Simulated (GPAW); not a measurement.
# TiTe2 (P-3m1) in GPAW: a series of runs

One crystal, TiTe2, is run at these levels: WC, PBE+D3(BJ), PBEsol+D4; tasks: relaxation of cell and atoms.

Everything below comes from runs of GPAW 26.7.0. Logs are shortened: lines on timing, memory, paths and dates and some standing lists are left out, and cuts for length are marked. The log counts tension as positive stress, the text compression.

### 1 The structure

Symmetry: P-3m1, No. 164, trigonal system. Conventional cell: a = 3.777 Å, b = 3.777 Å, c = 6.498 Å, α = 90.00°, β = 90.00°, γ = 120.00°. Te (site symmetry 3m) has 3 Ti at 2.77 Å as nearest neighbours. Ti (site symmetry -3m) is surrounded by 6 Te at 2.77 Å.

### 2 Relaxation of cell and atoms, WC

run.py

```python
from ase.filters import FrechetCellFilter
from ase.io import read, write
from ase.optimize import BFGS
from gpaw import GPAW, PW, setup_paths

setup_paths.insert(0, '.')

atoms = read('TiTe2.cif')

calc = GPAW(mode=PW(600),
            xc='WC',
            kpts={'size': (6, 6, 3), 'gamma': True},
            occupations={'name': 'fermi-dirac', 'width': 0.05},
            nbands=24,
            convergence={'density': 1e-06, 'energy': 1e-06, 'eigenstates': 1e-10},
            maxiter=150,
            txt='gpaw.txt')
atoms.calc = calc
opt = BFGS(FrechetCellFilter(atoms), trajectory='relax.traj', logfile='-')
done = opt.run(fmax=0.01, steps=100)
calc.write('gs.gpw')
write('result.traj', atoms)
print('Converged:', done)
print('Cell:', atoms.cell.cellpar().round(4))
print('Volume:', round(atoms.get_volume(), 4))
print(atoms.get_scaled_positions().round(5))
```

TiTe2.cif

```cif
data_TiTe2
_cell_length_a 3.77700000
_cell_length_b 3.77700000
_cell_length_c 6.49800000
_cell_angle_alpha 90.00000000
_cell_angle_beta 90.00000000
_cell_angle_gamma 120.00000000
_space_group_name_H-M_alt 'P-3m1'
_space_group_name_Hall '-P 3 2"'
_space_group_IT_number 164
loop_
_space_group_symop_operation_xyz
'x,y,z'
'-x,-y,-z'
'-y,x-y,z'
'y,-x+y,-z'
'-x+y,-x,z'
'x-y,x,-z'
'y,x,-z'
'-y,-x,z'
'x-y,-y,-z'
'-x+y,y,z'
'-x,-x+y,-z'
'x,x-y,z'
loop_
_atom_site_label
_atom_site_type_symbol
_atom_site_symmetry_multiplicity
_atom_site_Wyckoff_symbol
_atom_site_fract_x
_atom_site_fract_y
_atom_site_fract_z
_atom_site_occupancy
Te1 Te 2 d 0.3333333333 0.6666666667 0.7372000000 1
Ti1 Ti 1 a 0.0000000000 0.0000000000 0.0000000000 1
```

Potentials or basis: PAW data sets generated in the run's folder for this functional, pw.

The run is started by

```
> gpaw-setup -f WC Te Ti
> OMP_NUM_THREADS=1 python run.py
```

gpaw.txt:

```text
__  _  _
 | _ |_)|_||  |
 |__||  | ||/\| - 26.7.0

Input parameters:
  mode=PW(ecut=600.0),
  convergence={'density': 1e-06, 'energy': 1e-06, 'eigenstates': 1e-10},
  kpts=MonkhorstPack(size=(6, 6, 3), gamma=True),
  maxiter=150,
  nbands=24,
  occupations=Occupations(name='fermi-dirac', width=0.05),
  xc=XC(name='WC')

Diagonalizing LCAO Hamiltonian
Converting LCAO to pw mode

        Te

            Te

       Ti

Atoms  # Å, Bohr magnetons
|   | symbol |         x |        y |        z |    initial magnetic moments |
|---|--------|-----------|----------|----------|-----------------------------|
| 0 |     Te | -0.000000 | 2.180652 | 4.790326 | ( 0.0000,  0.0000,  0.0000) |
| 1 |     Te |  1.888500 | 1.090326 | 1.707674 | ( 0.0000,  0.0000,  0.0000) |
| 2 |     Ti |  0.000000 | 0.000000 | 0.000000 | ( 0.0000,  0.0000,  0.0000) |

Unit cell  # Å
| periodic |         x |        y |        z |  lengths |     angles |
|----------|-----------|----------|----------|----------|------------|
|      yes |  3.777000 | 0.000000 | 0.000000 | 3.777000 |  90.000000 |
|      yes | -1.888500 | 3.270978 | 0.000000 | 3.777000 |  90.000000 |
|      yes |  0.000000 | 0.000000 | 6.498000 | 6.498000 | 120.000000 |

Number of symmetries: 12
Symmetry operations  # r_c * U_cc + t_c -> r_c
|    | kind |            matrix            |
|----|------|------------------------------|
|  0 |  σ   |  1, 1, 0,  0,-1, 0,  0, 0, 1 |
|  1 |  S6  |  1, 1, 0, -1, 0, 0,  0, 0,-1 |
|  2 |  E   |  1, 0, 0,  0, 1, 0,  0, 0, 1 |
|  3 |  C2  |  1, 0, 0, -1,-1, 0,  0, 0,-1 |
|  4 |  C2  |  0, 1, 0,  1, 0, 0,  0, 0,-1 |
|  5 |  C3  |  0, 1, 0, -1,-1, 0,  0, 0, 1 |
|  6 |  S6  |  0,-1, 0,  1, 1, 0,  0, 0,-1 |
|  7 |  σ   |  0,-1, 0, -1, 0, 0,  0, 0, 1 |
|  8 |  σ   | -1, 0, 0,  1, 1, 0,  0, 0, 1 |
|  9 |  i   | -1, 0, 0,  0,-1, 0,  0, 0,-1 |
| 10 |  C3  | -1,-1, 0,  1, 0, 0,  0, 0, 1 |
| 11 |  C2  | -1,-1, 0,  0, 1, 0,  0, 0,-1 |
[... 184 lines left out ...]
|         15 |         9.572 |     0.000 |
|         16 |         9.573 |     0.000 |
|        ... |               |           |
|         23 |        16.982 |     0.000 |

No gap
No difference between direct/indirect transitions

Stress tensor  # eV/Ang^3
|         x |         y |        z |
|-----------|-----------|----------|
|  0.015455 | -0.000000 | 0.000000 |
| -0.000000 |  0.015455 | 0.000000 |
|  0.000000 |  0.000000 | 0.016743 |

Forces  # eV/Ang
|        x |        y |        z |
|----------|----------|----------|
|  0.00000 |  0.00000 |  0.16762 |  # Te   0
| -0.00000 | -0.00000 | -0.16762 |  # Te   1
| -0.00000 |  0.00000 |  0.00000 |  # Ti   2

Interpolating wave functions to new cell

        Te

            Te

       Ti

Atoms  # Å, Bohr magnetons
|   | symbol |         x |        y |         z |    initial magnetic moments |
|---|--------|-----------|----------|-----------|-----------------------------|
| 0 |     Te | -0.000000 | 2.176362 |  4.782506 | ( 0.0000,  0.0000,  0.0000) |
| 1 |     Te |  1.884785 | 1.088181 |  1.701645 | ( 0.0000,  0.0000,  0.0000) |
| 2 |     Ti | -0.000000 | 0.000000 | -0.000000 | ( 0.0000,  0.0000,  0.0000) |

Unit cell  # Å
| periodic |         x |         y |         z |  lengths |     angles |
|----------|-----------|-----------|-----------|----------|------------|
|      yes |  3.769569 |  0.000000 |  0.000000 | 3.769569 |  90.000000 |
|      yes | -1.884785 |  3.264543 | -0.000000 | 3.769569 |  90.000000 |
|      yes | -0.000000 | -0.000000 |  6.484151 | 6.484151 | 120.000000 |
[... 451 lines left out ...]
Stress tensor  # eV/Ang^3
|        x |         y |         z |
|----------|-----------|-----------|
| 0.001768 | -0.000000 |  0.000000 |
| 0.000000 |  0.001768 | -0.000000 |
| 0.000000 | -0.000000 |  0.000325 |

Forces  # eV/Ang
|        x |       y |        z |
|----------|---------|----------|
|  0.00000 | 0.00000 | -0.18979 |  # Te   0
| -0.00000 | 0.00000 |  0.18979 |  # Te   1
|  0.00000 | 0.00000 |  0.00000 |  # Ti   2

Interpolating wave functions to new cell

        Te

            Te

       Ti
[... 214 lines left out ...]
|         15 |        10.120 |     0.000 |
|         16 |        10.120 |     0.000 |
|        ... |               |           |
|         23 |        17.530 |     0.000 |

No gap
No difference between direct/indirect transitions

Stress tensor  # eV/Ang^3
|         x |         y |        z |
|-----------|-----------|----------|
|  0.001606 | -0.000000 | 0.000000 |
| -0.000000 |  0.001606 | 0.000000 |
|  0.000000 |  0.000000 | 0.000586 |

Forces  # eV/Ang
|        x |        y |        z |
|----------|----------|----------|
|  0.00000 |  0.00000 | -0.17726 |  # Te   0
| -0.00000 | -0.00000 |  0.17726 |  # Te   1
|  0.00000 |  0.00000 |  0.00000 |  # Ti   2
[... 9 lines left out ...]
Atoms  # Å, Bohr magnetons
|   | symbol |         x |        y |        z |    initial magnetic moments |
|---|--------|-----------|----------|----------|-----------------------------|
| 0 |     Te | -0.000000 | 2.140861 | 4.680894 | ( 0.0000,  0.0000,  0.0000) |
| 1 |     Te |  1.854040 | 1.070431 | 1.706602 | ( 0.0000,  0.0000,  0.0000) |
| 2 |     Ti | -0.000000 | 0.000000 | 0.000000 | ( 0.0000,  0.0000,  0.0000) |

Unit cell  # Å
| periodic |         x |        y |         z |  lengths |     angles |
|----------|-----------|----------|-----------|----------|------------|
|      yes |  3.708080 | 0.000000 | -0.000000 | 3.708080 |  90.000000 |
|      yes | -1.854040 | 3.211292 |  0.000000 | 3.708080 |  90.000000 |
|      yes | -0.000000 | 0.000000 |  6.387496 | 6.387496 | 120.000000 |

Number of symmetries: 12
Symmetry operations  # r_c * U_cc + t_c -> r_c
|    | kind |            matrix            |
|----|------|------------------------------|
|  0 |  σ   |  1, 1, 0,  0,-1, 0,  0, 0, 1 |
|  1 |  S6  |  1, 1, 0, -1, 0, 0,  0, 0,-1 |
|  2 |  E   |  1, 0, 0,  0, 1, 0,  0, 0, 1 |
|  3 |  C2  |  1, 0, 0, -1,-1, 0,  0, 0,-1 |
|  4 |  C2  |  0, 1, 0,  1, 0, 0,  0, 0,-1 |
|  5 |  C3  |  0, 1, 0, -1,-1, 0,  0, 0, 1 |
|  6 |  S6  |  0,-1, 0,  1, 1, 0,  0, 0,-1 |
|  7 |  σ   |  0,-1, 0, -1, 0, 0,  0, 0, 1 |
|  8 |  σ   | -1, 0, 0,  1, 1, 0,  0, 0, 1 |
|  9 |  i   | -1, 0, 0,  0,-1, 0,  0, 0,-1 |
| 10 |  C3  | -1,-1, 0,  1, 0, 0,  0, 0, 1 |
| 11 |  C2  | -1,-1, 0,  0, 1, 0,  0, 0,-1 |
[... 434 lines left out ...]
Stress tensor  # eV/Ang^3
|         x |         y |         z |
|-----------|-----------|-----------|
| -0.001514 |  0.000000 |  0.000000 |
|  0.000000 | -0.001514 | -0.000000 |
|  0.000000 | -0.000000 |  0.003046 |

Forces  # eV/Ang
|       x |        y |        z |
|---------|----------|----------|
| 0.00000 | -0.00000 | -0.00572 |  # Te   0
| 0.00000 |  0.00000 |  0.00572 |  # Te   1
| 0.00000 |  0.00000 |  0.00000 |  # Ti   2

Interpolating wave functions to new cell

        Te

            Te

       Ti
[... 244 lines left out ...]
Atoms  # Å, Bohr magnetons
|   | symbol |         x |         y |        z |    initial magnetic moments |
|---|--------|-----------|-----------|----------|-----------------------------|
| 0 |     Te | -0.000000 |  2.149579 | 4.649687 | ( 0.0000,  0.0000,  0.0000) |
| 1 |     Te |  1.861590 |  1.074789 | 1.698802 | ( 0.0000,  0.0000,  0.0000) |
| 2 |     Ti |  0.000000 | -0.000000 | 0.000000 | ( 0.0000,  0.0000,  0.0000) |

Unit cell  # Å
| periodic |         x |        y |        z |  lengths |     angles |
|----------|-----------|----------|----------|----------|------------|
|      yes |  3.723179 | 0.000000 | 0.000000 | 3.723179 |  90.000000 |
|      yes | -1.861590 | 3.224368 | 0.000000 | 3.723179 |  90.000000 |
|      yes | -0.000000 | 0.000000 | 6.348489 | 6.348489 | 120.000000 |

Number of symmetries: 12
Symmetry operations  # r_c * U_cc + t_c -> r_c
|    | kind |            matrix            |
|----|------|------------------------------|
|  0 |  σ   |  1, 1, 0,  0,-1, 0,  0, 0, 1 |
|  1 |  S6  |  1, 1, 0, -1, 0, 0,  0, 0,-1 |
|  2 |  E   |  1, 0, 0,  0, 1, 0,  0, 0, 1 |
|  3 |  C2  |  1, 0, 0, -1,-1, 0,  0, 0,-1 |
|  4 |  C2  |  0, 1, 0,  1, 0, 0,  0, 0,-1 |
|  5 |  C3  |  0, 1, 0, -1,-1, 0,  0, 0, 1 |
|  6 |  S6  |  0,-1, 0,  1, 1, 0,  0, 0,-1 |
|  7 |  σ   |  0,-1, 0, -1, 0, 0,  0, 0, 1 |
|  8 |  σ   | -1, 0, 0,  1, 1, 0,  0, 0, 1 |
|  9 |  i   | -1, 0, 0,  0,-1, 0,  0, 0,-1 |
| 10 |  C3  | -1,-1, 0,  1, 0, 0,  0, 0, 1 |
| 11 |  C2  | -1,-1, 0,  0, 1, 0,  0, 0,-1 |
[... 434 lines left out ...]
Stress tensor  # eV/Ang^3
|        x |         y |         z |
|----------|-----------|-----------|
| 0.000406 |  0.000000 |  0.000000 |
| 0.000000 |  0.000406 | -0.000000 |
| 0.000000 | -0.000000 |  0.000215 |

Forces  # eV/Ang
|        x |       y |        z |
|----------|---------|----------|
| -0.00000 | 0.00000 | -0.00043 |  # Te   0
|  0.00000 | 0.00000 |  0.00043 |  # Te   1
|  0.00000 | 0.00000 |  0.00000 |  # Ti   2

Interpolating wave functions to new cell

        Te

            Te

       Ti

Atoms  # Å, Bohr magnetons
|   | symbol |         x |         y |        z |    initial magnetic moments |
|---|--------|-----------|-----------|----------|-----------------------------|
| 0 |     Te | -0.000000 |  2.148628 | 4.630150 | ( 0.0000,  0.0000,  0.0000) |
| 1 |     Te |  1.860766 |  1.074314 | 1.698231 | ( 0.0000,  0.0000,  0.0000) |
| 2 |     Ti | -0.000000 | -0.000000 | 0.000000 | ( 0.0000,  0.0000,  0.0000) |

Unit cell  # Å
| periodic |         x |        y |         z |  lengths |     angles |
|----------|-----------|----------|-----------|----------|------------|
|      yes |  3.721533 | 0.000000 | -0.000000 | 3.721533 |  90.000000 |
|      yes | -1.860766 | 3.222942 |  0.000000 | 3.721533 |  90.000000 |
|      yes | -0.000000 | 0.000000 |  6.328381 | 6.328381 | 120.000000 |

Number of symmetries: 12
Symmetry operations  # r_c * U_cc + t_c -> r_c
|    | kind |            matrix            |
|----|------|------------------------------|
|  0 |  σ   |  1, 1, 0,  0,-1, 0,  0, 0, 1 |
|  1 |  S6  |  1, 1, 0, -1, 0, 0,  0, 0,-1 |
|  2 |  E   |  1, 0, 0,  0, 1, 0,  0, 0, 1 |
|  3 |  C2  |  1, 0, 0, -1,-1, 0,  0, 0,-1 |
|  4 |  C2  |  0, 1, 0,  1, 0, 0,  0, 0,-1 |
|  5 |  C3  |  0, 1, 0, -1,-1, 0,  0, 0, 1 |
|  6 |  S6  |  0,-1, 0,  1, 1, 0,  0, 0,-1 |
|  7 |  σ   |  0,-1, 0, -1, 0, 0,  0, 0, 1 |
|  8 |  σ   | -1, 0, 0,  1, 1, 0,  0, 0, 1 |
|  9 |  i   | -1, 0, 0,  0,-1, 0,  0, 0,-1 |
| 10 |  C3  | -1,-1, 0,  1, 0, 0,  0, 0, 1 |
| 11 |  C2  | -1,-1, 0,  0, 1, 0,  0, 0,-1 |
[... 198 lines left out ...]
Forces  # eV/Ang
|        x |        y |        z |
|----------|----------|----------|
| -0.00000 | -0.00000 |  0.00005 |  # Te   0
|  0.00000 |  0.00000 | -0.00005 |  # Te   1
| -0.00000 | -0.00000 |  0.00000 |  # Ti   2

# Writing to gs.gpw (mode='')
```

Wall time 4.3 min (1 thread of Arm Neoverse V1, shared host); peak memory 0.28 GiB.

What came out:

```
Free energy                            : -16.4036 eV
Relaxed volume                         : 25.30 Å³/atom
Relaxed cell                           : a = 3.722 Å, b = 3.722 Å, c = 6.328 Å, α = 90.00°, β = 90.00°, γ = 120.00°
Space group after relaxing (to 0.05 Å) : P-3m1 (No. 164)
Energy gained by relaxing              : 8.8 meV/atom
Ionic steps                            : 10
Pressure after relaxing                : 0.0 GPa
Band gap on the k mesh                 : none (metal or under the smearing width)
```

Step by step:
| step | energy change (eV) | largest force (eV/Å) | pressure (GPa) | volume (Å³) |
| --- | --- | --- | --- | --- |
| 1 | 0.0000 | 0.1676 | -2.54 | 80.28 |
| 2 | -0.0073 | 0.0958 | -2.10 | 79.79 |
| 3 | -0.0194 | 0.1898 | -0.21 | 77.81 |
| 4 | -0.0202 | 0.1773 | -0.20 | 77.71 |
| 5 | -0.0247 | 0.0051 | 0.04 | 76.06 |
| 6 | -0.0250 | 0.0057 | 0.00 | 76.14 |
| 7 | -0.0260 | 0.0064 | -0.14 | 76.31 |
| 8 | -0.0265 | 0.0040 | -0.15 | 76.21 |
| 9 | -0.0264 | 0.0004 | -0.05 | 75.99 |
| 10 | -0.0263 | 0.0000 | -0.01 | 75.90 |

Final structure:
```xyz
3
Lattice="3.7215 0.0000 0.0000 -1.8608 3.2229 0.0000 0.0000 0.0000 6.3284" Properties=species:S:1:pos:R:3 pbc="T T T"
Te    0.0000    2.1486    4.6301
Te    1.8608    1.0743    1.6982
Ti    0.0000    0.0000    0.0000
```

Levels at points of the mesh, in eV from the Fermi level:
| k point | band 10 | band 11 | band 12 | band 13 | band 14 | band 15 |
| --- | --- | --- | --- | --- | --- | --- |
| (0.00, 0.00, 0.00) | 0.33 | 0.45 | 0.45 | 0.83 | 1.22 | 1.22 |
| (0.50, 0.50, 0.00) | -2.50 | -1.74 | -1.21 | 0.02 | 1.27 | 1.62 |

Caveat: the real-space grid changes only in steps as the cell moves; this functional lacks dispersion, which binds the layers, so the pressure and a relaxed spacing across them are unreliable.

[end of part 1 of 2]
